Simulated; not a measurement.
# GaAs (P6_3mc): equation of state

Aim: energy against volume of GaAs in PBEsol, for its equilibrium volume and stiffness.

Everything below comes from runs of the program. Logs are shortened: lines on timing, memory, paths and dates and some standing lists are left out, and cuts for length are marked.

**1. Starting point**

It takes space group P6_3mc (No. 186, hexagonal). The conventional cell has a = 3.994 Å, b = 3.994 Å, c = 6.586 Å, α = 90.00°, β = 90.00°, γ = 120.00°. Around As (site symmetry 3m) lie 4 Ga at 2.45 to 2.46 Å. Ga (site symmetry 3m) is surrounded by 4 As at 2.45 to 2.46 Å.

Measurements of this composition are mostly on another form, of space group No. 216.

**2. Equation of state, PBEsol**

Potentials or basis: all-electron LAPW, scalar-relativistic.

No new run: the results of the series are fitted here.

What came out:

| Property | Result |
| --- | --- |
| Equilibrium volume | 22.64 Å³/atom |
| Bulk modulus at fixed shape and positions | 69 GPa |
| Pressure derivative of the bulk modulus | 4.9 |

Energy against volume, from the lowest point:
| volume (Å³/atom) | energy (meV/atom) |
| --- | --- |
| 21.377 | 16.79 |
| 21.832 | 6.53 |
| 22.287 | 1.11 |
| 22.742 | 0.00 |
| 23.197 | 2.73 |
| 23.652 | 8.86 |
| 24.106 | 17.97 |

Caveat: the cell was scaled at fixed shape and fractional positions, which overstates the stiffness of a crystal with free parameters, most of all of layers and chains.

Timing: the PBEsol equation of state behind this (4 atoms in its input) took 6.4 min on 2 threads of Intel Xeon at 2.5 GHz (Skylake/Cascade Lake). The host was shared with other jobs. The program was a development build.
